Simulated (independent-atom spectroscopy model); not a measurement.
Cs₂IrF₆: X-ray fluorescence

Material: Cs₂IrF₆, density 5.62 g/cm³ (from a cell in the Crystallography Open Database). Calculated with the Sherman equation for a thick sample under monochromatic light: primary fluorescence only, ideal detector. Only a fixed set of main lines is modelled (Kα, Kβ; from Sc Lℓ, Lη, Lα, Lβ1-4,6,15, Lγ1-3; from Gd Mα and Mβ, which are rough), and Siegbahn partners within 80 eV are merged at their weighted mean. Lines under 1 keV or 0.3 % are left out.

Conditions: 17.479 keV photons, incidence 60°, take-off 40° from the surface.

```
energy (keV)  assignment  relative intensity  depth (μm)
       1.979    Ir Mα1,2                 1.8        0.70
       2.052       Ir Mβ                0.77        0.72
       4.285    Cs Lα1,2                 5.8         2.2
       4.620      Cs Lβ1                 4.0         2.6
       4.690    Cs Lβ3,4                 2.5         2.7
       4.935   Cs Lβ2,15                 1.2         3.0
       5.281      Cs Lγ1                0.55         2.3
       5.549    Cs Lγ2,3                0.45         2.1
       8.041       Ir Lℓ                 3.7         4.5
       9.167    Ir Lα1,2               100.0         5.9
       9.650       Ir Lη                 1.7         6.6
      10.510      Ir Lβ4                 9.7         7.8
      10.525      Ir Lβ6                 1.6         7.8
      10.708      Ir Lβ1                79.0         8.1
      10.868      Ir Lβ3                12.4         8.3
      10.919   Ir Lβ2,15                25.7         8.4
      12.513      Ir Lγ1                15.6         8.3
      12.841      Ir Lγ2                 2.4         7.7
      12.924      Ir Lγ3                 3.1         7.8
```

The depth is the 1/e sampling depth of each line in this geometry.

No peak is listed for F: its lines are not excited, lie outside the range or fall under the cut.
